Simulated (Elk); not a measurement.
## Ag: a sweep of one setting

```
CELL_PARAMETERS angstrom
2.92230 0.00000 0.00000
-1.46115 2.53079 0.00000
0.00000 0.00000 4.70166
ATOMIC_POSITIONS crystal
Ag 0.33333 0.66667 0.25000
Ag 0.66667 0.33333 0.75000
```

Atom numbers follow the list: Ag1, Ag2.

Structure from Materials Project entry mp-10597 (possibly hypothetical), not relaxed further.

Sphere radii of the base run: Ag 2.52 bohr.

Level of theory: DFT, PBE, all-electron APW+lo, Dirac cores, scalar-relativistic bands in Elk 11.2.3 with local patches.

Numerical set-up: a Γ-centred 11×11×6 k mesh, Fermi–Dirac smearing of 0.0816 eV, R·Kmax = 8 on the mean sphere radius, lmax = 10, no spin polarisation; no run of a second program bears this one out, and levels, gaps and moments can depend on Elk's basis and start. One setting is then changed at a time.

The energy still moves near the base value, so the base itself isn't converged in absolute energy; differences converge sooner.

| rgkmax | free energy less the base's (meV/atom) | Vzz Ag2 (10²¹ V/m²) | Ag1 1s below the Fermi level (eV) | charge in the sphere of Ag1 (e) | loops | basis size at Γ |
| --- | --- | --- | --- | --- | --- | --- |
| 8.0 (base) | 0.0 | -0.89 | 25313.33 | 45.785 | 18 | 171 |
| 5 | 4264 | -1.28 | 25313.20 | 45.643 | 16 | 71 |
| 7.5 | 94.1 | -0.88 | 25313.33 | 45.779 | 18 | 135 |

Cost: 3 timed runs behind this (inputs of 2 atoms) took 30 to 60 s of wall time each, on one thread (processor not recorded). Launch command of the longest: `OMP_NUM_THREADS=1 elk`.
